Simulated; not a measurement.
## YS under changes of volume

One of the cells (20.653 Å³/atom); the others are scaled copies at fixed shape and fractional positions:

```xyz
2
Lattice="0.0000 2.7437 2.7437 2.7437 0.0000 2.7437 2.7437 2.7437 0.0000" Properties=species:S:1:pos:R:3 pbc="T T T"
Y     2.7437    2.7437    2.7437
S     0.0000    0.0000    0.0000
```

```yaml
Program: an electronic-structure code
Functional: PBEsol
Potentials_or_basis: built-in PAW
Cutoff: "420 eV (not typed: the program's choice for these potentials)"
k_mesh: 8 × 8 × 8
Occupations: fermi-dirac, width 0.05 eV
Spin: no spin polarisation
```

| volume (Å³/atom) | energy over the lowest point (meV/atom) | pressure (GPa) |
| --- | --- | --- |
| 19.414 | 15.24 | 5.5 |
| 19.827 | 4.50 | 2.9 |
| 20.240 | 0.00 | 0.6 |
| 20.653 | ? | ? |
| 21.066 | 7.19 | -3.3 |
| 21.479 | 17.80 | -4.9 |
| 21.892 | 32.43 | -6.4 |

Q: What does the run at 20.653 Å³/atom give?

A: Energy over the lowest point 1.09 meV/atom; pressure -1.4 GPa.

Worked out: A Birch-Murnaghan fit of order 3 (a polynomial in V^(-2/3)) to the other rows has its minimum at 20.36 Å³/atom with B0 = V·E''(V) = 103 GPa and B' = 4.4. It gives 1.09 meV/atom at 20.653 Å³/atom, against the run's 1.09, and -dE/dV = -1.4 GPa, against -1.4.

Energies are extrapolated to zero smearing.

Caveats: the PAW data sets come from PBE, with cores solved anew for the run's functional, which leaves a small shift of forces and pressure.

Time and hardware: 7 timed runs behind this (PBEsol single point; inputs of 2 atoms) took 0.78 to 1 s of wall time each (median 0.8 s), on 2 threads of Arm Neoverse V1. Launch command: `dft run input.yaml --threads 2 --pin off --max-ram 5632MiB --backend cpu --events-out ev --progress --plain --runs-dir out`. The hosts were shared, and the program was a development build.
